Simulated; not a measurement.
Si2Ni:

```xyz
3
Lattice="0.0000 2.7030 2.7030 2.7030 0.0000 2.7030 2.7030 2.7030 0.0000" Properties=species:S:1:pos:R:3 pbc="T T T"
Ni    0.0000    0.0000    0.0000
Si    4.0545    4.0545    4.0545
Si    1.3515    1.3515    1.3515
```

Base run:

```yaml
Program: an electronic-structure code
Functional: r2SCAN
Potentials_or_basis: all-electron LAPW, scalar-relativistic
Cutoff: 269 eV
Density_cutoff: 1075 eV
Basis_error_allowed: 0.002 eV/atom
k_mesh: 9 × 9 × 9
Occupations: fermi-dirac, width 0.05 eV
Spin: collinear spin, ferromagnetic start
Starting_moments: "[1.0, 0.0, 0.0] μB"
```

Its results: pressure -1.5 GPa; net moment 0.00 μB per cell.

**Question.** The run is repeated on the same cell with these changes: functional from r2SCAN to LDA. What comes out?

**Answer.** Pressure -4.3 GPa; net moment 0.00 μB per cell.

Not every run made on this cell is shown here.

Wall times with 3 atoms in the input: LDA band structure, 12 s; r2SCAN band structure, 18 s. They ran on 4 threads of Intel Xeon Platinum 8488C (Sapphire Rapids). This isn't a like-for-like benchmark. The hosts were shared, and the program was a development build.
